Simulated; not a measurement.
Orbital character of the bands of NaF

```
Na F
1.0
     0.00000    2.32330    2.32330
     2.32330    0.00000    2.32330
     2.32330    2.32330    0.00000
Na F
1 1
Direct
  0.00000 0.00000 0.00000
  0.50000 0.50000 0.50000
```

Atoms are numbered in the order listed.

The cell is a measured one (Crystallography Open Database entry 9007459); the temperature and pressure of the measurement aren't taken into account, and nothing was relaxed.

Computed with DFT, PBE, all-electron LAPW, scalar-relativistic.

The runs use a Γ-centred 11×11×11 k mesh, Fermi–Dirac smearing of 0.03 eV, basis error target 0.5 meV/atom, no spin polarisation.

Weights are projections on a minimal set of Löwdin-orthogonalised atomic shells, summed over atoms of an element; the rest lies outside that basis, and weights on diffuse cation s shells are inflated where empty shells are missing from it. Energies are in eV from the valence-band top.

Points: X (0.500, 0.000, 0.500), W (0.500, 0.250, 0.750).

```
           state  character
     X, -1.26 eV  F 2p 97 %
X, -0.40 eV (×2)          ?
W, -0.86 eV (×2)          ?
     W, -0.56 eV  F 2p 97 %
```

Problem. Give the missing entry: row "X, -0.40 eV (×2)", column "character".

Solution. F 2p 99 %.

Problem. What belongs in the row "W, -0.86 eV (×2)", column "character"?

Solution. F 2p 98 %.

The run behind this (2 atoms in its input) took 8 s (wall time) on one thread (processor not recorded). The program was a development build.
